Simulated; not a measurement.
AlNi (Pm-3m): phonons

Method: r²SCAN, all-electron LAPW, scalar-relativistic.

The cell is the relaxed one with its volume scaled by 1.015.

Launched as:

```sh
dft run input.yaml --threads 2 --pin off --max-ram 5120MiB --backend cpu --events-out ev --progress --plain --runs-dir out
```

Input:

```yaml
crystal:
  lattice:
    - [2.8776715566, 0.0, 0.0]
    - [0.0, 2.8776715566, 0.0]
    - [0.0, 0.0, 2.8776715566]
  atoms:
    - { symbol: Al, position: [0.0, 0.0, 0.0] }
    - { symbol: Ni, position: [0.5, 0.5, 0.5] }
kpoints:
  mp_grid: { grid: [12, 12, 12] }
scf:
  occupations: { method: fermi_dirac, width: 0.08 }
hamiltonian:
  xc: r2scan
  pseudopotentials: { kind: all_electron, lapw: { basis_error: 0.0005 } }
phonons:
  qmesh: [2, 2, 2]
  qpath:
    path:
      - [0.0, 0.0, 0.0]
      - [0.0, 0.5, 0.0]
      - [0.5, 0.5, 0.0]
      - [0.0, 0.0, 0.0]
      - [0.5, 0.5, 0.5]
      - [0.0, 0.5, 0.0]
      - [0.5, 0.5, 0.5]
      - [0.5, 0.5, 0.0]
    npoints: 6
  temperatures: { t_min: 0, t_max: 1000, t_step: 100 }
```

Output (shortened where marked):

```
Warning: RAYON_NUM_THREADS=2 ignored (pool sized by the plan → 2); use --threads N
LAPW: plane waves up to 8.872 Å⁻¹, error target 5.0e-4 eV per atom; small_component_spin mean_spin; Al in spheres of 1.114 Å, 11 of its electrons in bands, Dirac shells []; Ni in spheres of 1.303 Å, 18 of its electrons in bands, ...
Engine: dft, aarch64-unknown-linux-gnu
Pseudopotentials: kind: all_electron
Pseudopotential: Al, LAPW, valence charge 11, lapw/all_electron/scalar/gaussian/Al, Koelling and Harmon's equation, gaussian nucleus
Pseudopotential: Ni, LAPW, valence charge 18, lapw/all_electron/scalar/gaussian/Ni, Koelling and Harmon's equation, gaussian nucleus
Functional definition: r2SCAN
  parameter k0 = 0.174
  parameter k1 = 0.065
  parameter a1 = 4.9479
  exchange = r2scan_x(k0 = k0, k1 = k1, a1 = a1)
  correlation = r2scan_c
Crystal: 4 atoms, lattice volume = 47.660 Å³
Basis set: ecut = 299.87288624155815 eV, 545 PW (Γ), exchange–correlation at level 3
Bands: 38, of which v1, the nominal top of the filled ones, is band 29 counted from 1 (28 counted from 0)
Symmetry: 32 space group operations
k-points: 112 of 864
Non-local potential: Al, projectors of the file, none
[... 176 lines left out ...]
  symmetry images taken by strict's conditions (phonons.symmetry_images: auto; settled by no image being taken that strict refuses)
  supercell 2 (2 cells, vectors [1, 0, 0], [0, 1, -1], [0, 0, 2] in multiples of the cell's): 2 displaced members by 0.01 Å; free energy -96003.175564 eV; taken off its force constants: by the sum rule 5.6e-4, by the ...
  symmetry images taken by strict's conditions (phonons.symmetry_images: auto; settled by no image being taken that strict refuses)
  supercell 3 (2 cells, vectors [0, 1, -1], [-1, 1, 0], [0, 0, 2] in multiples of the cell's): 2 displaced members by 0.01 Å; free energy -96003.175564 eV; taken off its force constants: by the sum rule 7.3e-4, by the ...
  symmetry images taken by strict's conditions (phonons.symmetry_images: auto; settled by no image being taken that strict refuses)
  q = [0.0000, 0.0000, 0.0000] (star 1, supercell 1; hermiticity 0.00e0, symmetrization 9.06e-7): -0.00 0.00 0.00 300.06 300.06 300.06
  q = [0.0000, 0.0000, -0.5000] (star 3, supercell 1; hermiticity 9.18e-17, symmetrization 1.81e-16): 172.48 172.48 205.02 270.52 270.52 368.36
  q = [0.0000, -0.5000, -0.5000] (star 3, supercell 2; hermiticity 8.91e-17, symmetrization 4.22e-16): 134.37 134.37 195.90 263.28 352.57 352.57
  q = [-0.5000, -0.5000, -0.5000] (star 1, supercell 3; hermiticity 8.51e-17, symmetrization 7.06e-16): 168.02 168.02 168.02 340.43 340.43 340.43
  joined force constants: q→R imaginary residual 1.86e-17
  density of states and harmonic sums: on the 22×22×22 q-mesh, interpolated from the force constants of a 2×2×2 supercell (no non-analytic term)
  largest difference from the sums on the solved wave vectors: F 6.52e-2 eV, S 9.74e-5 and C_V 3.23e-5 eV/K
```

The calculation finished and met its thresholds.

### Zone-centre phonons

Harmonic phonons of a crystal by Kohn-Sham DFT at the given cell, standard atomic masses, acoustic sum rule imposed; negative wavenumbers are unstable modes; optical zone-centre levels upwards with Mulliken labels, activity, and the element with most of the kinetic energy.

```
Point group : m-3m
```

```csv
number,phonon wavenumber (cm⁻¹),label,infrared,raman,lead element
1,300.1,T1u,yes,no,Al
```

### Harmonic thermodynamics

Sums over wave vectors interpolated from the q mesh.

```json
{
 "Zero point energy": "43.99 meV/atom"
}
```

```
temperature (K)  phonon heat capacity (k_B/atom)  phonon entropy (k_B/atom)  phonon free energy (meV/atom)
            100                            1.339                     0.6902                          42.22
            200                            2.338                      1.989                          30.54
            300                            2.671                      3.011                           8.79
            400                            2.807                      3.801                         -20.69
            500                            2.874                      4.435                         -56.27
            600                            2.911                      4.963                         -96.82
            700                            2.934                      5.413                         -141.6
            800                             2.95                      5.806                         -189.9
            900                             2.96                      6.154                         -241.5
           1000                            2.967                      6.466                         -295.9
```

**Phonons on the q mesh**

One row a degenerate set, branches counted upwards.

* Unstable phonons: no

```
point  q a (r.l.u.)  q b (r.l.u.)  q c (r.l.u.)  branch  phonon wavenumber (cm⁻¹)  degeneracy
Gamma             0             0             0       4                     300.1           3
    X           0.5             0             0       1                     172.5           2
    X           0.5             0             0       3                       205           1
    X           0.5             0             0       4                     270.5           2
    X           0.5             0             0       6                     368.4           1
    M           0.5           0.5             0       1                     134.4           2
    M           0.5           0.5             0       3                     195.9           1
    M           0.5           0.5             0       4                     263.3           1
    M           0.5           0.5             0       5                     352.6           2
    R           0.5           0.5           0.5       1                       168           3
    R           0.5           0.5           0.5       4                     340.4           3
```

Limits of these numbers: responses of metals move with mesh and smearing; cell scaled away from its relaxed volume; activity by symmetry alone, a metal screens infrared modes; coarse q mesh.

Time and hardware: 14 min on 2 threads of Arm Neoverse V1, with other jobs on the host, peak memory 1.5 GiB.
